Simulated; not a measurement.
A plane-wave DFT run (scalar-relativistic PAW potentials unless the input names others): input and command.

```yaml
crystal:
  lattice:
    - [0.0, -3.98185268, -3.98185268]
    - [0.0, 3.98185268, -3.98185268]
    - [7.96370535, 0.0, 0.0]
  atoms:
    - { symbol: Mg, position: [0.5355938477, 0.4644061523, 0.5] }
    - { symbol: Mg, position: [-0.0355938477, 0.0355938477, 0.0] }
    - { symbol: O, position: [0.4800531608, 0.5199468392, 0.0] }
    - { symbol: O, position: [0.0199468392, -0.0199468392, 0.5] }
basis:
  ecutwfc: 420
kpoints:
  mp_grid: { grid: [8, 8, 6] }
hamiltonian:
  xc: pbesol
scf:
  occupations: { method: gaussian, width: 0.05 }
  max_iter: 100
output:
  forces: true
  eigenvalues: true
  stress: true
```

```bash
dft run input.yaml --threads 2 --pin off --max-ram 5120MiB --backend cpu --events-out ev --progress --plain --runs-dir out
```

Abridged log:
```
Basis set: ecut = 420 eV, 4911 PW (Γ), exchange–correlation on 80×80×108 points (8 copies of the dense FFT grid, shifted against one another)
Bands: 20, of which v1, the nominal top of the filled ones, is band 16 counted from 1 (15 counted from 0)
Symmetry: 8 space group operations
k-points: 84 of 384
SCF iter   1: F=—  HF=-4932.288851 eV  |F-HF|=—  |Δ(HF+E_count)|=         —  Δρ=3.39e-3  dr2=1.04e-1  ethr=1.77e-3  ⟨swp⟩=5.4  Hψ=8001  notcnv=0
SCF iter   2: F=—  HF=-4932.388406 eV  |F-HF|=—  |Δ(HF+E_count)|=   9.96e-2  Δρ=1.53e-2  dr2=1.18e0  ethr=3.26e-4  ⟨swp⟩=3.0  Hψ=3360  notcnv=0  recentre
SCF iter   3: F=—  HF=-4932.301263 eV  |F-HF|=—  |Δ(HF+E_count)|=   8.71e-2  Δρ=1.44e-3  dr2=1.85e-2  ethr=3.26e-4  ⟨swp⟩=3.0  Hψ=2656  notcnv=0
SCF iter   4: F=—  HF=-4932.310954 eV  |F-HF|=—  |Δ(HF+E_count)|=   9.69e-3  Δρ=1.14e-3  dr2=1.13e-3  ethr=5.79e-5  ⟨swp⟩=2.1  Hψ=3045  notcnv=0
SCF iter   5: F=—  HF=-4932.310918 eV  |F-HF|=—  |Δ(HF+E_count)|=   3.57e-5  Δρ=4.65e-4  dr2=2.49e-4  ethr=3.53e-6  ⟨swp⟩=2.1  Hψ=1955  notcnv=0
SCF iter   6: F=—  HF=-4932.310928 eV  |F-HF|=—  |Δ(HF+E_count)|=   9.53e-6  Δρ=7.89e-5  dr2=2.83e-5  ethr=7.79e-7  ⟨swp⟩=1.3  Hψ=1707  notcnv=0
SCF iter   7: F=—  HF=-4932.310916 eV  |F-HF|=—  |Δ(HF+E_count)|=   1.16e-5  Δρ=1.84e-5  dr2=4.86e-7  ethr=8.84e-8  ⟨swp⟩=1.5  Hψ=1725  notcnv=0
SCF iter   8: F=—  HF=-4932.310917 eV  |F-HF|=—  |Δ(HF+E_count)|=   6.87e-7  Δρ=1.26e-5  dr2=1.51e-7  ethr=3.13e-10  ⟨swp⟩=7.0  Hψ=7420  notcnv=0
SCF iter   9: F=-4932.310917 eV  HF=-4932.310917 eV  |F-HF|=2.35e-9  |Δ(HF+E_count)|=   1.87e-8  Δρ=2.19e-6  dr2=4.75e-9  ethr=3.13e-10  ⟨swp⟩=3.9  Hψ=4719  notcnv=0
SCF 1 converged in 9 iterations: F = -4932.310917 eV  dr2 = 4.75e-9
SCF converged after 9 iterations
Free energy (F): -4932.310917 eV
Harris-Foulkes:  -4932.310917 eV  (|F-HF|=2.35e-9)
Internal energy: -4932.306381 eV  (E = F + TS)
E sigma→0 (E₀):  -4932.308649 eV
Entropy (-TS):   -0.004536 eV (-1.134 meV/atom)
Fermi energy:    -2.636925 eV
--- Forces (eV/Å), atoms counted from 1 ---
  atom   1  Mg     0.00000000    -0.10284757     0.00000000
  atom   2  Mg     0.00000000     0.10284757     0.00000000
  atom   3  O      0.00000000    -0.30343548     0.00000000
  atom   4  O      0.00000000     0.30343548     0.00000000
--- Stress (GPa, compression-positive) ---
       -4.344133       0.000000       0.000000
        0.000000      -4.590162       0.000000
        0.000000       0.000000      -4.475394
  P = ⅓ Tr σ = -4.4699 GPa (-44.699 kbar)
```

Question: The run was meant for a cell not far from equilibrium. What is wrong with this input?

Answer: The fault is a lattice typed in bohr (lattice vectors times 1.890). Setting it back cures it. The run converged all the same, with an energy at zero smearing 4.8 eV/atom above the reference's, pressure -4.47 GPa, largest force 0.303 eV/Å, no gap on the mesh, so convergence alone doesn't show that an input is right. A reference run of the cell with lattice vectors 0.0000 -2.1071 -2.1071; 0.0000 2.1071 -2.1071; 4.2142 0.0000 0.0000 Å and the atoms in their places converged with pressure 0.61 GPa, largest force 1.110 eV/Å, gap on the mesh 4.51 eV.

It took 27 s on 2 threads of Intel(R) Xeon(R) Processor @ 2.50GHz (Skylake/Cascade Lake) (shared host), peak memory 0.65 GiB.